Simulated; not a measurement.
Runs of the program on LiO. Symmetry: P4/mmm, No. 123, tetragonal system. The conventional cell has a = 2.672 Å, b = 2.672 Å, c = 2.132 Å, α = 90.00°, β = 90.00°, γ = 90.00°. Around O (site symmetry 4/mmm) lie 2 O at 2.13 Å and 8 Li at 2.17 Å. Li (site symmetry 4/mmm) has 2 Li at 2.13 Å and 8 O at 2.17 Å as nearest neighbours. The cell comes from a database or a generator and needn't be the stable form of this composition.

| screening (1/Å) | gap on the mesh (eV) | pressure (GPa) |
| --- | --- | --- |
| 0.2 | - | -6.0 |
| 0.15 | - | -6.1 |
| 0.1 | - | (b) |
| 0.4 | none | -5.5 |
| 0.6 | none | -4.8 |
| 0.3 | none | (a) |

Alike in all rows: task single point; level HSE06 form with a typed share of exact exchange; potentials or basis built-in PAW; no spin polarisation; cell as given; k mesh 5 × 5 × 6; cutoff (eV) 420; smearing fermi-dirac 0.05 eV; the mesh is coarse, so values aren't converged.

Q: Estimate the missing entries.

A: (a) -5.8; (b) -6.2.

Caveats: all runs use coarse meshes; the PAW data sets come from PBE, with cores solved anew for the run's functional, which leaves a small shift of forces and pressure; the thresholds are loose for stress; an odd number of electrons without spin polarisation forces a metal (some runs); a magnetic or distorted state may lie lower (some runs).

A gap of «none» marks a metal or a gap under the smearing width.

Cost: 6 timed runs behind this (inputs of 2 atoms) took 4.5 to 4.8 s of wall time each (median 4.6 s), on 2 threads of Intel Xeon 6975P-C (Granite Rapids). Launch command: `dft run input.yaml --threads 2 --pin off --max-ram 5632MiB --backend cpu --events-out ev --progress --plain --runs-dir out`. The hosts were shared, and the program was a development build.
